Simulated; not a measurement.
# Rb2SnH12N6: a single-point run

Wanted: field gradients for Rb2SnH12N6.

Program: an electronic-structure code. Level of theory: DFT, PBE, plane-wave PAW, default files, scalar-relativistic. These are calculated values, not measurements.

## 1. The structure to begin with

It takes space group P-3 (No. 147, trigonal). The conventional cell has a = 6.793 Å, b = 6.793 Å, c = 5.717 Å, α = 90.00°, β = 90.00°, γ = 120.00°. Around Rb (site symmetry 3) lie 9 H at 2.86 to 3.12 Å and 6 N at 2.99 to 3.24 Å. Sn (site symmetry -3) has 6 N at 2.22 Å as nearest neighbours. Around H (site symmetry 1) lie 1 N at 1.03 Å. N (site symmetry 1) is surrounded by 2 H at 1.03 Å.

As a file:

```
Rb Sn H N
1.0
     6.79300    0.00000    0.00000
    -3.39650    5.88291    0.00000
     0.00000    0.00000    5.71732
Rb Sn H N
2 1 12 6
Direct
  0.66667 0.33333 0.79495
  0.33333 0.66667 0.20505
  0.00000 0.00000 0.00000
  0.26537 0.41514 0.78309
  0.14977 0.73463 0.78309
  0.58486 0.85023 0.78309
  0.73463 0.58486 0.21691
  0.85023 0.26537 0.21691
  0.41514 0.14977 0.21691
  0.05464 0.25500 0.61108
  0.20036 0.94537 0.61108
  0.74500 0.79964 0.61108
  0.94537 0.74500 0.38892
  0.79964 0.05464 0.38892
  0.25500 0.20036 0.38892
  0.09232 0.30552 0.78231
  0.21320 0.90768 0.78231
  0.69448 0.78680 0.78231
  0.90768 0.69448 0.21768
  0.78680 0.09232 0.21768
  0.30552 0.21320 0.21768
```

## 2. Running it

Input file input.yaml:

```yaml
crystal:
  lattice:
    - [6.7929959101, 0.0, 0.0]
    - [-3.3964979551, 5.882907026, 0.0]
    - [0.0, 0.0, 5.717325]
  atoms:
    - { symbol: Rb, position: [0.6666666667, 0.3333333333, 0.794953] }
    - { symbol: Rb, position: [0.3333333333, 0.6666666667, 0.205047] }
    - { symbol: Sn, position: [0.0, 0.0, 0.0] }
    - { symbol: H, position: [0.265369, 0.415137, 0.783089] }
    - { symbol: H, position: [0.149768, 0.734631, 0.783089] }
    - { symbol: H, position: [0.584863, 0.850232, 0.783089] }
    - { symbol: H, position: [0.734631, 0.584863, 0.216911] }
    - { symbol: H, position: [0.850232, 0.265369, 0.216911] }
    - { symbol: H, position: [0.415137, 0.149768, 0.216911] }
    - { symbol: H, position: [0.054635, 0.254996, 0.611076] }
    - { symbol: H, position: [0.200361, 0.945365, 0.611076] }
    - { symbol: H, position: [0.745004, 0.799639, 0.611076] }
    - { symbol: H, position: [0.945365, 0.745004, 0.388924] }
    - { symbol: H, position: [0.799639, 0.054635, 0.388924] }
    - { symbol: H, position: [0.254996, 0.200361, 0.388924] }
    - { symbol: "N", position: [0.092323, 0.305523, 0.782315] }
    - { symbol: "N", position: [0.2132, 0.907677, 0.782315] }
    - { symbol: "N", position: [0.694477, 0.7868, 0.782315] }
    - { symbol: "N", position: [0.907677, 0.694477, 0.217685] }
    - { symbol: "N", position: [0.7868, 0.092323, 0.217685] }
    - { symbol: "N", position: [0.305523, 0.2132, 0.217685] }
kpoints:
  mp_grid: { grid: [5, 5, 5] }
scf:
  occupations: { method: methfessel_paxton, width: 5.0 }
  max_iter: 100
hamiltonian:
  xc: pbe
  pseudopotentials: { kind: paw }
output:
  forces: true
  stress: true
  populations: true
  efg:
    quadrupole_moments_barn: { Rb: 0.1335, Sn: -0.132, H: 0.00285783, "N": 0.02044 }
    contact_densities: true
```

On the command line:

```
> dft run input.yaml --threads 1 --pin off --max-ram 2560MiB --backend cpu --events-out ev --progress --plain --runs-dir out
```

**Question.** How will this run end, and is anything wrong with its input?

The program finished normally, with warnings (gradients without spin orbit). Convergence says nothing about whether the input makes sense.

Look at the input: scf.occupations.method is methfessel_paxton; scf.occupations.width is 5.0. A smearing this wide moves electrons out of filled levels into empty ones.

The test: set scf.occupations.method to fermi_dirac and scf.occupations.width to 0.02.

Cost: of two timed runs behind this (inputs of 21 atoms), the shorter took 26 s of wall time and the longer 45 s, on one thread of Intel Xeon Platinum 8259CL (Skylake/Cascade Lake). The hosts were shared, and the program was a development build.
